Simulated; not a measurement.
## Notes on YCuO2

```yaml
crystal:
  lattice:
    - [3.55685, 0.00000, 0.00000]
    - [-1.77843, 3.08032, 0.00000]
    - [0.00000, 0.00000, 11.46150]
  atoms:
    - { symbol: Y, position: [0.00000, 0.00000, 0.00000] }
    - { symbol: Y, position: [0.00000, 0.00000, 0.50000] }
    - { symbol: O, position: [0.33330, 0.66670, 0.09050] }
    - { symbol: O, position: [0.66660, 0.33330, 0.59050] }
    - { symbol: O, position: [0.33330, 0.66670, 0.40950] }
    - { symbol: O, position: [0.66670, 0.33340, 0.90950] }
    - { symbol: Cu, position: [0.33330, 0.66670, 0.25000] }
    - { symbol: Cu, position: [0.66660, 0.33330, 0.75000] }
```

Level: r2SCAN, collinear spin; 500 eV; 8×8×2 Γ-centred mesh; fermi-dirac occupations (width 0.1 eV); the program, fixed geometry.

The state carries no moments; the state need not be the lowest.

(1) What is the band gap?

(2) Which atom feels the largest force, and which way?

(3) Describe some of the short contacts.

(4) Which element gives electrons and which takes them?

(5) What does the stress say?

Origin: a database entry at a rescaled volume. Caveats: the input typed no starting moments.

## Answers

(1) The gap is 2.92 eV, indirect or between spins (the least direct gap found is 3.03 eV). A semilocal functional usually gives too small a gap.

(2) The largest is on O6 (and as large on other atoms): 0.07 eV/Å, components (0.00, 0.00, -0.07). It makes 1° with the line to a nearest neighbour, Cu8 at 1.83 Å, pointing towards it.

(3) O–Cu at 1.83 Å: least valence density 0.85 e/Å³ and ELF 0.24 there. Y–O at 2.30 Å: least valence density 0.40 e/Å³ and ELF 0.15 there. These are pseudo-fields; inside the PAW spheres they differ from the all-electron ones.

(4) Bader charges in e: Y +2.24, Cu +0.54, O -1.39. In the mean Y gives up most and O takes most.

(5) The pressure is -3.2 GPa (compression positive), so with the atoms held at these fractions the cell would first shrink. The principal stresses -4.6, -2.6, -2.6 GPa differ, so its shape would change too.

Timing: the run behind this (8 atoms in its input) took 4.2 min (wall time) on one thread (processor not recorded). The program was a development build.
